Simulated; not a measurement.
## RbO: frozen-core PAW against all-electron methods

```xyz
4
Lattice="-2.0934 2.9884 3.5383 2.0934 -2.9884 3.5383 2.0934 2.9884 -3.5383" Properties=species:S:1:pos:R:3 pbc="T T T"
Rb    0.0000    0.0000    1.8135
Rb    0.0000    0.0000    5.2631
O     0.0000    3.7467    0.0000
O     0.0000    2.2300    0.0000
```

Atoms are numbered in the order listed.

The cell is the one relaxed in the Materials Project (mp-7895), not relaxed further here; entries there can be hypothetical.

Methods: DFT, r2SCAN, PAW with the program's default frozen-core files, scalar-relativistic; DFT, r2SCAN, all-electron PAW with datasets made for the crystal, scalar-relativistic; DFT, r2SCAN, all-electron LAPW, scalar-relativistic.

For PAW: a Γ-centred 8×8×8 k mesh, Fermi–Dirac smearing of 0.02 eV, cutoff 500 eV, no spin polarisation; the PAW files were made with PBE, and the program remakes their frozen cores for this functional. The crystal-made all-electron datasets (AE datasets) take a cutoff of 620 eV at this cell. LAPW targets a basis error of 1 meV/atom. The runs share mesh, smearing and spin set-up. Plane-wave (PAW) pressures include the program's estimate of the Pulay term.

Stress and pressure are positive in compression.

Levels count from the top of the valence band.

```csv
quantity,PAW,AE datasets,LAPW
pressure (GPa),-0.22,-0.16,-0.16
stress xx (GPa),-0.11,-0.10,-0.10
stress yy (GPa),-0.46,-0.30,-0.30
stress zz (GPa),-0.10,-0.09,-0.09
"force on Rb1, z (eV/Å)",0.019,0.018,0.018
"force on O3, y (eV/Å)",-0.217,-0.162,-0.163
band gap (eV),2.276,2.274,2.274
highest filled level at X (eV),-0.239,-0.239,-0.239
lowest empty level at X (eV),3.152,3.152,3.152
highest filled level at Σ0 (eV),-0.413,-0.414,-0.414
lowest empty level at Σ0 (eV),3.434,3.433,3.433
highest filled level at Y0 (eV),-0.250,-0.250,-0.250
lowest empty level at Y0 (eV),3.153,3.152,3.152
```

PAW's pressure differs from the LAPW value by -0.06 GPa.

Run times: 3 timed runs behind this (inputs of 4 atoms) took 68 s to 6.8 min of wall time each, on one thread (processor not recorded). Launch command: `dft run input.yaml --threads 1 --pin off --max-ram 3072MiB --backend cpu --events-out ev --progress --plain --runs-dir out`. The program was a development build.
